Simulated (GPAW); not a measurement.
Crystal: CdSe (Cadmoselite).

```
Cd Se
1.0
     4.30000    0.00000    0.00000
    -2.15000    3.72391    0.00000
     0.00000    0.00000    7.02000
Cd Se
2 2
Direct
  0.66667 0.33333 0.50000
  0.33333 0.66667 0.00000
  0.66667 0.33333 0.88500
  0.33333 0.66667 0.38500
```

- Program: GPAW 26.7.0
- Task: relaxation of cell and atoms
- Functional: revPBE
- Dispersion: D3(BJ)
- Potentials or basis: the program's PAW data sets (release 1.2.1) made for this functional
- Cutoff: 600 eV
- Basis: pw
- k mesh: 5 × 5 × 3
- Occupations: fermi-dirac, width 0.05 eV
- Spin: no spin polarisation

At the start: pressure 0.2 GPa; volume 28.10 Å³/atom.

Q: Where does the relaxation end?

A: Over 4 steps the energy falls by 5.1 meV/atom and the volume is 28.15 Å³/atom (+0.2 %); space group P6_3mc (No. 186, to 0.05 Å).

Step by step:
```tsv
step	energy change (eV)	largest force (eV/Å)	pressure (GPa)	volume (Å³)
1	0.0000	0.2935	0.18	112.41
2	-0.0058	0.2528	0.13	112.45
3	-0.0201	0.0194	-0.03	112.64
4	-0.0203	0.0144	-0.02	112.62
```

Final structure:
```cif
data_structure
_symmetry_space_group_name_H-M 'P 1'
_symmetry_Int_Tables_number 1
_cell_length_a 4.3139
_cell_length_b 4.3139
_cell_length_c 6.9876
_cell_angle_alpha 90.000
_cell_angle_beta 90.000
_cell_angle_gamma 120.000
_cell_volume 112.62
loop_
_atom_site_label
_atom_site_type_symbol
_atom_site_fract_x
_atom_site_fract_y
_atom_site_fract_z
_atom_site_occupancy
Cd1 Cd 0.66667 0.33333 0.50371 1
Cd2 Cd 0.33333 0.66667 0.00371 1
Se1 Se 0.66667 0.33333 0.88128 1
Se2 Se 0.33333 0.66667 0.38128 1
```

Caveat: the real-space grid changes only in steps as the cell moves.

Time and hardware: the revPBE+D3(BJ) cell relaxation behind this (4 atoms in its input) needed 47 s on one thread of Intel Xeon 6975P-C (Granite Rapids). The host was shared with other jobs, which can slow a run.
